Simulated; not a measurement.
**Ge2TeSe: relaxation and set-up runs**

Aim: relax Ge2TeSe, then run the references that a scan would need.

Computed with an electronic-structure code (DFT PBE+D3(BJ), scalar-relativistic, plane waves, PAW, unless a step's input says otherwise).

## (1) Starting point

Symmetry: R-3m, No. 166, trigonal system. Conventional cell: a = 4.121 Å, b = 4.121 Å, c = 20.170 Å, α = 90.00°, β = 90.00°, γ = 120.00°. Ge (site symmetry 3m) has 3 Se at 2.86 Å and 3 Te at 2.97 Å as nearest neighbours. Around Te (site symmetry -3m) lie 6 Ge at 2.97 Å. Se (site symmetry -3m) has 6 Ge at 2.86 Å as nearest neighbours.

As a file:

```cif
data_structure
_symmetry_space_group_name_H-M 'P 1'
_symmetry_Int_Tables_number 1
_cell_length_a 7.1320
_cell_length_b 7.1320
_cell_length_c 7.1320
_cell_angle_alpha 33.583
_cell_angle_beta 33.583
_cell_angle_gamma 33.583
_cell_volume 98.87
loop_
_atom_site_label
_atom_site_type_symbol
_atom_site_fract_x
_atom_site_fract_y
_atom_site_fract_z
_atom_site_occupancy
Ge1 Ge 0.75485 0.75485 0.75485 1
Ge2 Ge 0.24515 0.24515 0.24515 1
Te1 Te 0.00000 0.00000 0.00000 1
Se1 Se 0.50000 0.50000 0.50000 1
```

Source of the structure: the Materials Project (structure only).

## (2) A first look at the start

The input, input.yaml:

```yaml
crystal:
  lattice:
    - [2.0603580418, 1.1895482701, 6.7234393202]
    - [-2.0603580418, 1.1895482701, 6.7234393202]
    - [0.0, -2.3790965401, 6.7234393202]
  atoms:
    - { symbol: Ge, position: [0.754851, 0.754851, 0.754851] }
    - { symbol: Ge, position: [0.245149, 0.245149, 0.245149] }
    - { symbol: Te, position: [0.0, 0.0, 0.0] }
    - { symbol: Se, position: [0.5, 0.5, 0.5] }
basis:
  ecutwfc: 420
kpoints:
  mp_grid: { grid: [6, 6, 6] }
hamiltonian:
  xc: pbe
  dispersion: d3bj
scf:
  occupations: { method: gaussian, width: 0.1 }
output:
  forces: true
  stress: true
  eigenvalues: true
```

The run is started by

```console
> dft run input.yaml --threads 1 --pin off --max-ram 2048MiB --backend cpu --events-out ev --progress --plain --runs-dir out
```

The program printed (excerpt; [...] marks lines left out):

```text
Warning: RAYON_NUM_THREADS=1 ignored (pool sized by the plan → 1); use --threads N
[...]
Pseudopotentials: kind: paw
Pseudopotential: Ge, paw, valence charge 14, recommended cutoff 420 eV (normal), Ge.paw
Pseudopotential: Te, paw, valence charge 16, recommended cutoff 420 eV (normal), Te.paw
Pseudopotential: Se, paw, valence charge 16, recommended cutoff 420 eV (normal), Se.paw
Functional definition: PBE
[...]
Crystal: 4 atoms, lattice volume = 98.871 Å³
Basis set: ecut = 420 eV, 1913 PW (Γ), FFT grids on a1−a3, a2−a3, a3, exchange–correlation on 60×60×96 points (8 copies of the dense FFT grid, shifted against one another)
Bands: 36, of which v1, the nominal top of the filled ones, is band 30 counted from 1 (29 counted from 0)
Symmetry: 12 space group operations
Space group: R-3m (ITA 166), of the structure as read, at distance tolerance 4.6e-5 Å
[...]
WARN: dispersion: an atom stands within reach of a switch of its C6 between two reference coordination numbers of its element: through that C6 alone, e_disp changes by 0.025 eV or more while the distances to its neighbours run over a stretch of 0.05 Å that contains this geometry (sites [...]
SCF converged after 6 iterations
Free energy (F): -21040.986956 eV
[...]
E sigma→0 (E₀):  -21040.986832 eV
Entropy (-TS):   -0.000248 eV (-0.062 meV/atom)
Fermi energy:    9.536465 eV
[...]
--- Forces (eV/Å), atoms counted from 1 ---
  atom   1  Ge     0.00000000     0.00000000     0.07721213
  atom   2  Ge     0.00000000    -0.00000000    -0.07721213
  atom   3  Te    -0.00000000    -0.00000000    -0.00000000
  atom   4  Se    -0.00000000    -0.00000000     0.00000000
[...]
--- Stress (GPa, compression-positive) ---
       -1.548232       0.000000       0.000000
        0.000000      -1.548232      -0.000000
        0.000000      -0.000000      -1.680101
  P = ⅓ Tr σ = -1.5922 GPa (-15.922 kbar)
--- Band table (eV; the first three rows and the last of 32) ---
[...]
```

It took 5.7 s on 1 thread of Arm Neoverse V1, shared host; peak memory 0.41 GiB.

From the probe: pressure -1.6 GPa, largest force 0.08 eV/Å, gap on this mesh 0.27 eV. By this gap the next run takes a mesh of 12×12×12 and a smearing of 0.01 eV.

(Continued in part 2 of 3.)
